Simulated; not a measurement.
The system is InBi.

```
CELL_PARAMETERS angstrom
4.95890 0.00000 0.00000
0.00000 4.95890 0.00000
0.00000 0.00000 4.83960
ATOMIC_POSITIONS crystal
Bi 0.50000 0.00000 0.60820
Bi 0.00000 0.50000 0.39180
In 0.50000 0.50000 0.00000
In 0.00000 0.00000 0.00000
```

```yaml
Program: an electronic-structure code
Task: relaxation of cell and atoms
Functional: PBEsol
Potentials_or_basis: built-in PAW
Cutoff: "420 eV (not typed: the program's choice for these potentials)"
k_mesh: 6 × 6 × 6
Occupations: fermi-dirac, width 0.05 eV
Spin: no spin polarisation
```

At the start: volume 29.75 Å³/atom.

How do energy, volume and symmetry change on relaxing?

It ends after 4 steps and the volume is 29.17 Å³/atom (-2.0 %); space group P4/nmm (No. 129, to 0.05 Å).

The path:
| step | energy change (eV) | largest force (eV/Å) | volume (Å³) |
| --- | --- | --- | --- |
| 1 | 0.0000 | 0.0237 | 119.01 |
| 2 | -0.0082 | 0.0220 | 116.13 |
| 3 | -0.0085 | 0.0006 | 116.67 |
| 4 | -0.0081 | 0.0006 | 116.67 |

Final structure:
```
Bi In
1.0
     4.91032    0.00000    0.00000
     0.00000    4.91032    0.00000
     0.00000    0.00000    4.83869
Bi In
2 2
Direct
  0.50000 0.00000 0.60435
  0.00000 0.50000 0.39565
  0.50000 0.50000 0.00000
  0.00000 0.00000 0.00000
```

Caveat: the plane-wave basis is chosen anew once the cell has moved, so the energies of steps on either side of that aren't comparable; the PAW data sets come from PBE, with cores solved anew for the run's functional, which leaves a small shift of forces and pressure.

Time and hardware: the PBEsol cell relaxation behind this (4 atoms in its input) needed 40 s on 2 threads of Intel Xeon at 2.5 GHz (Skylake/Cascade Lake), with a peak memory of 0.51 GiB. The command was `dft run input.yaml --threads 2 --pin off --max-ram 5632MiB --backend cpu --events-out ev --progress --plain --runs-dir out`. The host was shared with other jobs. The program was a development build.
